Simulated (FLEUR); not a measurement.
The system is MgTe.

```
Te Mg
1.0
     0.00000    2.97240    2.97240
     2.97240    0.00000    2.97240
     2.97240    2.97240    0.00000
Te Mg
1 1
Direct
  0.50000 0.50000 0.50000
  0.00000 0.00000 0.00000
```

The cell comes from a database or a generator and needn't be the stable form of this composition.

| Item | Value |
| --- | --- |
| Program | FLEUR MaX-R8.1 (later development tree) |
| Task | single point |
| Functional | PBE |
| Potentials or basis | all-electron |
| Basis | FLAPW |
| Kmax | 3.8 1/bohr |
| k mesh | 8 × 8 × 8 |
| Occupations | fermi-dirac, width 0.05 eV |
| Spin | no spin polarisation |
| Gmax | 11.8 1/bohr |
| Muffin-tin radii | Te 2.66, Mg 2.29 bohr |
| lmax | Te 11, Mg 9 |
| Local orbitals a species | Te 6, Mg 5 |
| Max iterations | 60 |
| Mixing factor | 0.05 |
| Mixer | Anderson |
| Mixer history | 15 |
| Density convergence | 1e-05 me/bohr^3 |

On this cell: largest force zero by symmetry; band gap on the k mesh 0.45 eV, indirect (least direct gap 2.20 eV).

The same run follows on a disturbed copy (atoms moved at random, drawn with an rms of 0.05 Å):

```
Te Mg
1.0
     0.00000    2.97240    2.97240
     2.97240    0.00000    2.97240
     2.97240    2.97240    0.00000
Te Mg
1 1
Direct
  0.50177 0.50354 0.50143
  0.99776 0.99420 0.01661
```

Task: What does the disturbed cell give?

Result: The energy moves by +1.2 meV/atom; largest force 0.090 eV/Å; band gap on the k mesh 0.45 eV, indirect (least direct gap 2.19 eV).

Forces in eV/Å, atoms in the order of the input:
```
Te   0.028  0.055 -0.066
Mg  -0.028 -0.055  0.066
```

Caveats: spin-orbit coupling is left out, which moves the levels of the heavy elements.

A k mesh can miss the band edges.

Of two timed runs behind this (PBE single point; inputs of 2 atoms), the shorter took 45 s of wall time and the longer 19 min, on one thread of Arm Neoverse V2. Launch command: `inpgen -f crystal.txt -profile fastHighL; fleur_MPI`. The hosts were shared, so the times are rough.
